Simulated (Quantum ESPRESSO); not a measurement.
Crystal: AlAs.

```
As Al
1.0
     0.00000    2.83040    2.83040
     2.83040    0.00000    2.83040
     2.83040    2.83040    0.00000
As Al
1 1
Direct
  0.74613 0.75272 0.75017
  0.04040 0.98577 0.98410
```

The cell isn't the ideal one: atoms moved at random, drawn with an rms of 0.15 Å.

```yaml
Program: Quantum ESPRESSO 7.5
Task: Berry-phase polarisation
Functional: PBEsol
Potentials_or_basis: GBRV 1.5 PBEsol
Cutoff: 612 eV
Density_cutoff: 4898 eV
k_mesh: 6 × 6 × 6
Occupations: fermi-dirac, width 0.05 eV
Spin: no spin polarisation
Mixing_beta: 0.5
Most_SCF_iterations: 120
SCF_threshold: 4e-10 Ry
Mixing_mode: local-TF
k_points_per_string: 12 × 12 × 12
```

The first run showed a gap, so the response started from a second, tighter run with fixed occupations.

What formal polarisation does the Berry-phase calculation give along the three lattice vectors?

-0.218, -0.407, -0.404 C/m², each defined up to a quantum of 1.414, 1.414, 1.414 C/m², that is -0.154, -0.288, -0.286 of the quanta. A formal value alone isn't measurable: only its change along an insulating path is.

Berry phases in units of 2π:
```csv
direction,ionic,electronic,their sum is defined modulo
a1,-0.148,-0.006,1
a2,-0.279,-0.008,1
a3,-0.297,0.011,1
```

Time and hardware: the Quantum ESPRESSO run behind this (2 atoms in its input) took 1.8 min of wall time on one thread of Arm Neoverse V2. The host was shared with other jobs, which can slow a run.
